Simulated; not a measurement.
Crystal: LaSb.

```
La Sb
1.0
     0.00000    3.24500    3.24500
     3.24500    0.00000    3.24500
     3.24500    3.24500    0.00000
La Sb
1 1
Direct
  0.00000 0.00000 0.00000
  0.50000 0.50000 0.50000
```

```yaml
Program: an electronic-structure code
Task: relaxation of cell and atoms
Functional: BLYP
Potentials_or_basis: built-in PAW
Cutoff: "420 eV (not typed: the program's choice for these potentials)"
k_mesh: 7 × 7 × 7
Occupations: fermi-dirac, width 0.05 eV
Spin: no spin polarisation
```

At the start: volume 34.17 Å³/atom.

Task: How do energy, volume and symmetry change on relaxing?

Result: It ends after 5 steps and the volume is 37.21 Å³/atom (+8.9 %); space group Fm-3m (No. 225, to 0.05 Å).

Step by step:
```
step  energy change (eV)  largest force (eV/Å)  volume (Å³)
   1              0.0000                0.0000        68.34
   2             -0.0519                0.0000        78.46
   3             -0.0813                0.0000        74.90
   4             -0.0819                0.0000        74.43
   5             -0.0825                0.0000        74.43
```

Final structure:
```yaml
crystal:
  lattice:
    - [0.00000, 3.33861, 3.33861]
    - [3.33861, 0.00000, 3.33861]
    - [3.33861, 3.33861, 0.00000]
  atoms:
    - { symbol: La, position: [0.00000, 0.00000, 0.00000] }
    - { symbol: Sb, position: [0.50000, 0.50000, 0.50000] }
```

Caveat: the plane-wave basis is chosen anew once the cell has moved, so the energies of steps on either side of that aren't comparable; the PAW data sets come from PBE, with cores solved anew for the run's functional, which leaves a small shift of forces and pressure.

The BLYP cell relaxation behind this (2 atoms in its input) took 12 s on 2 threads of AMD EPYC 7571, with a peak memory of 0.43 GiB. Launch command: `dft run input.yaml --threads 2 --pin off --max-ram 5632MiB --backend cpu --events-out ev --progress --plain --runs-dir out`. The host was shared, and the program was a development build.
